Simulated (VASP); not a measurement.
# AgBr: molecular dynamics at constant energy

AgBr, Fm-3m (no. 225), 8 atoms in the cell. PBE, molecular dynamics; PAW potentials Ag, Br (PBE set).

Ensemble: NVE; Starting temperature (K): 1000.

## Input

INCAR:
```
GGA = PE ; PREC = Normal
ENCUT = 250 ; EDIFF = 1E-6
NELMIN = 4 ; NELM = 60
ALGO = Normal ; LREAL = Auto
LASPH = True ; ISMEAR = 0
SIGMA = 0.05 ; ISYM = 0
LWAVE = False ; LCHARG = False
IBRION = 0 ; NSW = 60
POTIM = 3.0 ; TEBEG = 1000
ISIF = 2 ; RANDOM_SEED = 187819 0 0
MDALGO = 2 ; SMASS = -3
KPAR = 2
```

KPOINTS:
```
k-points
0
Monkhorst-Pack
  2 2 2
```

POSCAR:
```
AgBr
1.0
    5.7403000000      0.0000000000      0.0000000000
    0.0000000000      5.7403000000      0.0000000000
    0.0000000000      0.0000000000      5.7403000000
Ag Br
4 4
Direct
    0.0000000000      0.0000000000      0.0000000000
    0.0000000000      0.5000000000      0.5000000000
    0.5000000000      0.0000000000      0.5000000000
    0.5000000000      0.5000000000      0.0000000000
    0.5000000000      0.0000000000      0.0000000000
    0.5000000000      0.5000000000      0.5000000000
    0.0000000000      0.0000000000      0.5000000000
    0.0000000000      0.5000000000      0.0000000000
```

Commands:
```
cat potpaw_PBE.64/Ag/POTCAR potpaw_PBE.64/Br/POTCAR > POTCAR
mpirun -np 2 vasp_std > vasp.out
```

## Result

- Rise of the mean potential energy above the start (meV/atom): 43.0
- Mean temperature (K): 620
- Standard error of the mean temperature (K): 89.4
- Electronic steps per ionic step after the first: 4.1

Course of the run:

| Time (fs) | Temperature (K) | Potential energy less the first (meV/atom) |
|---|---|---|
| 3 | 1000 | 0.0 |
| 18 | 928 | 8.2 |
| 30 | 785 | 24.4 |
| 45 | 546 | 51.4 |
| 57 | 373 | 71.0 |
| 72 | 285 | 80.9 |
| 84 | 343 | 74.4 |
| 99 | 507 | 55.7 |
| 111 | 640 | 40.6 |
| 126 | 748 | 28.4 |
| 138 | 772 | 25.7 |
| 153 | 724 | 31.2 |
| 165 | 628 | 42.1 |
| 180 | 462 | 60.8 |

The mean temperature lies below the starting 1000 K, since the atoms start on their sites and part of their kinetic energy turns into potential energy.

REPORT:
```
MDALGO =   2
               SCALING =       0
                 CNEXP =     9.000   14.000
           RANDOM_SEED =            187819                0                0

   original number of atomic DOF:         21
   number of independent constraints:      0
   number of active DOF:                  21

========================================
         MD step No.       1
========================================

  Atomic velocities initialized by STEP_tb

  >Energies
                    E_tot             E_pot             E_kin               EPS                ES
   e_b>   -0.18913238E+02   -0.19818064E+02    0.90482554E+00    0.00000000E+00    0.00000000E+00

  >Temperature
               T_sim     T_inst
   tmprt>   1000.000   1000.000

  >Thermostat:
           s(n+1) sdot(n+1)      s(n)   sdot(n)        Qs
   s_b>   0.00000   0.00000   0.00000   0.00000  -3.00000

           RANDOM_SEED =            187819               48                0

[... steps left out ...]

========================================
         MD step No.      60
========================================

  >Energies
                    E_tot             E_pot             E_kin               EPS                ES
   e_b>   -0.18913483E+02   -0.19331559E+02    0.41807626E+00    0.00000000E+00    0.00000000E+00

  >Temperature
               T_sim     T_inst
   tmprt>   1000.000    462.052

  >Thermostat:
           s(n+1) sdot(n+1)      s(n)   sdot(n)        Qs
   s_b>   0.00000   0.00000   0.00000   0.00000  -3.00000

           RANDOM_SEED =            187819               48                0
```

OSZICAR:
```
N       E                     dE             d eps       ncg     rms          rms(c)
DAV:   1     0.315761422172E+03    0.31576E+03   -0.22856E+04   376   0.846E+02
DAV:   2    -0.297508361337E+01   -0.31874E+03   -0.31022E+03   388   0.227E+02
DAV:   3    -0.201116725386E+02   -0.17137E+02   -0.17035E+02   400   0.523E+01
DAV:   4    -0.202945032893E+02   -0.18283E+00   -0.18251E+00   368   0.618E+00
DAV:   5    -0.202969331730E+02   -0.24299E-02   -0.24296E-02   364   0.691E-01    0.116E+01
DAV:   6    -0.198312863709E+02    0.46565E+00   -0.12959E+00   400   0.873E+00    0.754E+00
DAV:   7    -0.198226076240E+02    0.86787E-02   -0.53786E-01   344   0.306E+00    0.250E+00
DAV:   8    -0.198179601888E+02    0.46474E-02   -0.35584E-02   365   0.133E+00    0.491E-01
DAV:   9    -0.198179116654E+02    0.48523E-04   -0.84423E-03   353   0.538E-01    0.793E-02
DAV:  10    -0.198180240154E+02   -0.11235E-03   -0.27714E-04   400   0.111E-01    0.447E-02
DAV:  11    -0.198180659136E+02   -0.41898E-04   -0.67304E-05   344   0.445E-02    0.149E-02
DAV:  12    -0.198180640389E+02    0.18747E-05   -0.92026E-06   359   0.266E-02    0.430E-03
[... left out ...]
     58 T=   531. E= -.18913470E+02 F= -.19394299E+02 E0= -.19394299E+02  EK= 0.48083E+00 SP= 0.00E+00 SK= 0.00E+00
     59 T=   497. E= -.18913491E+02 F= -.19363139E+02 E0= -.19363139E+02  EK= 0.44965E+00 SP= 0.00E+00 SK= 0.00E+00
[... last step whole ...]
       N       E                     dE             d eps       ncg     rms          rms(c)
DAV:   1    -0.193315483123E+02    0.31591E-01   -0.94136E-03   438   0.126E+00    0.101E-02
DAV:   2    -0.193315590167E+02   -0.10704E-04   -0.12110E-04   347   0.579E-02    0.824E-03
DAV:   3    -0.193315589223E+02    0.94406E-07   -0.12870E-06   199   0.992E-03    0.497E-03
DAV:   4    -0.193315588926E+02    0.29663E-07   -0.26766E-07   187   0.329E-03
     60 T=   462. E= -.18913483E+02 F= -.19331559E+02 E0= -.19331559E+02  EK= 0.41808E+00 SP= 0.00E+00 SK= 0.00E+00
```

Limits: 180 fs of 8 atoms are too short for converged averages.

VASP 6.6.1 took 183 s on 2 cores (AMD EPYC 7R13 (Zen 3)), a shared host.
